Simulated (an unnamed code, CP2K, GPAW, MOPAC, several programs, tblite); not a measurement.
What each method gives for MgZrF₆ (Fm-3m)

MgZrF₆ (Fm-3m) from a database of computed structures, relaxed with r2SCAN in the unnamed code, was computed with several methods. Space group Fm-3m (No. 225), cubic; conventional cell a = 7.979 Å, 15.88 Å³ an atom. Mg is surrounded by 6 F at 1.98 Å; Zr is surrounded by 6 F at 2.01 Å; F is surrounded by 1 Mg at 1.98 Å and 1 Zr at 2.01 Å. No spin polarisation and no zero-point or thermal motion.

```cif
data_structure
_symmetry_space_group_name_H-M 'Fm-3m'
_symmetry_Int_Tables_number 225
_cell_length_a 7.9793
_cell_length_b 7.9793
_cell_length_c 7.9793
_cell_angle_alpha 90.000
_cell_angle_beta 90.000
_cell_angle_gamma 90.000
_cell_volume 508.03
loop_
_atom_site_label
_atom_site_type_symbol
_atom_site_symmetry_multiplicity
_atom_site_Wyckoff_symbol
_atom_site_fract_x
_atom_site_fract_y
_atom_site_fract_z
_atom_site_occupancy
Mg1 Mg 4 b 0.50000 0.00000 0.00000 1
Zr1 Zr 4 a 0.00000 0.00000 0.00000 1
F1 F 24 e 0.25214 0.00000 0.00000 1
```

Gaps and times are for a single point on this cell; volume and bulk modulus come from each method's own relaxation or energy curve at fixed shape, which is too stiff where a cell has free coordinates or axes. Times are rough, from shared hosts (Arm Neoverse V1), and each method has its own mesh and cell size. A double dagger marks a value from a curve with shape and coordinates held. A star marks a curve whose lowest point is an end point. PM6 (MOPAC), PM7 (MOPAC), GFN1-xTB (tblite) treat a cluster of cells at its zone centre, which samples few k points: where these miss a band edge, the gap comes out too large for that reason alone. Gaps from k meshes are read at a limited set of points (mesh, symmetry points, PBE's band edges), so each method's own least gap may be somewhat smaller. xTB and the PM methods were fitted mostly to molecules, and can miss a solid's gap by electronvolts. Minimal bases can be far off for gaps. GLLB-SC's gap includes the derivative discontinuity. d marks a direct gap, i an indirect one (no mark: not told apart), a dash a value that wasn't computed or didn't pass its checks.

| method | kind | gap (eV) | own volume (Å³/atom) | bulk modulus (GPa) | atoms computed | processor time |
| --- | --- | --- | --- | --- | --- | --- |
| PM7 (MOPAC) | semi-empirical | 11.02 | – | – | 32 | |
| PM6 (MOPAC) | semi-empirical | 13.41 | – | – | 32 | |
| light PBE (260 eV, its own mesh) | light plane-wave | 6.95 d | – | – | 8 | 1.3 s |
| GFN1-xTB (tblite) | tight binding | 3.31 | 14.22*‡ | – | 32 | |
| PBE | semilocal | 6.92 d | 16.41 | 93‡ | 8 | 5.7 s |
| r2SCAN | semilocal | 7.60 d | 15.88 | 103‡ | 8 | 14 s |
| PBE/SZV (CP2K) | small basis | 5.94 d | 16.74‡ | 94‡ | 8 | |
| GLLB-SC (GPAW) | model potential | 11.41 | – | – | 8 | |
| PBE/DZVP (CP2K) | small basis | 6.79 d | 16.42‡ | 92‡ | 8 | |

Against r2SCAN (7.60 eV) the nearest gap at the points sampled is that of light PBE (260 eV, its own mesh) (-0.65 eV) and the farthest that of PM6 (MOPAC) (+5.82 eV). r2SCAN is only a yardstick of convenience: semilocal gaps usually lie below measured ones, which GLLB-SC and hybrids aim to mend.

Volumes against r2SCAN's: PBE +3.4 %.

Runs without a result: GFN2-xTB (tblite) (single point).

The runs are scalar-relativistic, without spin-orbit coupling.
